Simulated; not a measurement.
The system is SnO2.

```
CELL_PARAMETERS angstrom
4.78800 0.00000 0.00000
0.00000 4.86658 0.00000
0.00000 0.00000 3.24090
ATOMIC_POSITIONS crystal
Sn 0.00000 0.00000 0.00000
Sn 0.50000 0.50000 0.50000
O 0.70815 0.67896 0.00000
O 0.20814 0.82104 0.50000
O 0.79185 0.17896 0.50000
O 0.29185 0.32104 0.00000
```

The cell is a database's computed one.

Base run:

```yaml
Program: an electronic-structure code
Functional: r2SCAN
Potentials_or_basis: all-electron LAPW, scalar-relativistic
Cutoff: 365 eV (chosen from the basis error)
Basis_error_allowed: 0.002 eV/atom
k_mesh: 6 × 6 × 8
Occupations: fermi-dirac, width 0.05 eV
Spin: no spin polarisation
```

Its results: band gap on the k mesh 1.40 eV, direct; pressure -8.2 GPa; largest force 0.134 eV/Å.

The run is repeated on the same cell with these changes: functional from r2SCAN to PBEsol. What comes out?

Band gap on the k mesh 0.73 eV, direct; pressure -6.3 GPa; largest force 0.119 eV/Å.

r2SCAN gives the wider gap, since meta-GGAs in the generalised Kohn-Sham scheme recover part of the derivative discontinuity.

Caveats: spin-orbit coupling is left out, which moves the levels of the heavy elements.

Wall time of the runs with 6 atoms in the input: PBEsol band structure, 47 s; r2SCAN band structure, 52 s. They ran on 4 threads of Arm Neoverse V1. The times give a sense of scale, and aren't a controlled comparison. The hosts were shared, so the times are rough. The program was a development build.
